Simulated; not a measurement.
Input and command of a plane-wave DFT calculation:

```yaml
crystal:
  lattice:
    - [6.9566440635, -1.9335216858, -0.0049619774]
    - [6.9566440635, 1.9335216858, -0.0049619774]
    - [-0.7559566346, 0.0, 6.3198892699]
  atoms:
    - { symbol: Si, position: [0.0711784064, 0.0401469468, 0.8741223998] }
    - { symbol: Si, position: [0.9443373234, 0.9443373234, 0.1258776002] }
    - { symbol: Si, position: [0.5592316403, 0.5592316403, 0.6536355466] }
    - { symbol: Si, position: [0.4407683597, 0.4407683597, 0.3463644534] }
    - { symbol: Si, position: [0.2128941927, 0.2128941927, 0.0570665815] }
    - { symbol: Si, position: [0.7871058073, 0.7871058073, 0.9429334185] }
    - { symbol: Si, position: [0.7270271396, 0.7270271396, 0.5856010939] }
    - { symbol: Si, position: [0.2729728604, 0.2729728604, 0.4143989061] }
basis:
  ecutwfc: 420
kpoints:
  mp_grid: { grid: [10, 10, 6] }
hamiltonian:
  xc: pbe
scf:
  occupations: { method: gaussian, width: 0.03 }
output:
  forces: true
  stress: true
  eigenvalues: true
```

```bash
dft run input.yaml --threads 2 --pin off --max-ram 5120MiB --backend cpu --events-out ev --progress --plain --runs-dir out
```

Processor: Intel(R) Xeon(R) Processor @ 2.70GHz, 2 threads, on a host shared with other jobs.

Q: How long does it run, and how much memory does it take?

A: About 56 s on 2 threads of Intel(R) Xeon(R) Processor @ 2.70GHz, with other jobs on the host, peak memory 1.2 GiB. It solves 24 bands at 304 k points (the mesh reduced by the symmetry that the task leaves, which can be less than the crystal's) with about 3327 plane waves, in 6 SCF iterations.
